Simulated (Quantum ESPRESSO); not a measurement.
**AlP under changes of volume**

One of the cells (20.246 Å³/atom); the others are scaled copies at fixed shape and fractional positions:

```xyz
2
Lattice="0.0000 2.7255 2.7255 2.7255 0.0000 2.7255 2.7255 2.7255 0.0000" Properties=species:S:1:pos:R:3 pbc="T T T"
P     4.0882    4.0882    4.0882
Al    0.0000    0.0000    0.0000
```

- Program: Quantum ESPRESSO 7.5
- Functional: PBEsol
- Potentials or basis: PseudoDojo 0.4.1 SR PBEsol standard
- Cutoff: 599 eV
- Density cutoff: 2395 eV
- k mesh: 8 × 8 × 8
- Occupations: fermi-dirac, width 0.05 eV
- Spin: no spin polarisation

```tsv
volume (Å³/atom)	energy over the lowest point (meV/atom)	pressure (GPa)	gap on the mesh (eV)
19.031	?	?	?
19.436	14.22	4.9	1.34
19.841	4.59	2.8	1.39
20.246	0.01	0.9	1.43
20.651	0.00	-0.8	1.46
21.056	4.12	-2.4	1.50
21.461	11.97	-3.8	1.53
```

Task: What does the run at 19.031 Å³/atom give?

Result: Energy over the lowest point 29.44 meV/atom; pressure 7.2 GPa; gap on the mesh 1.30 eV.

Worked out: A Birch-Murnaghan fit of order 3 (a polynomial in V^(-2/3)) to the other rows has its minimum at 20.45 Å³/atom with B0 = V·E''(V) = 87 GPa and B' = 4.1. It gives 29.45 meV/atom at 19.031 Å³/atom, against the run's 29.44, and -dE/dV = 7.2 GPa, against 7.2. A straight line through the other rows of the gap, of slope 1.89 eV per unit of ln V, extrapolates to 1.31 eV, against the run's 1.30.

Energies are extrapolated to zero smearing.

A mesh can miss the band edges.

Time and hardware: 7 timed runs behind this (PBEsol single point; inputs of 2 atoms) needed 3.5 to 3.9 s of wall time each (median 3.5 s), on one thread of Arm Neoverse V2. Launch command: `OMP_NUM_THREADS=1 pw.x -in pw.in > pw.out`. The hosts were shared with other jobs.
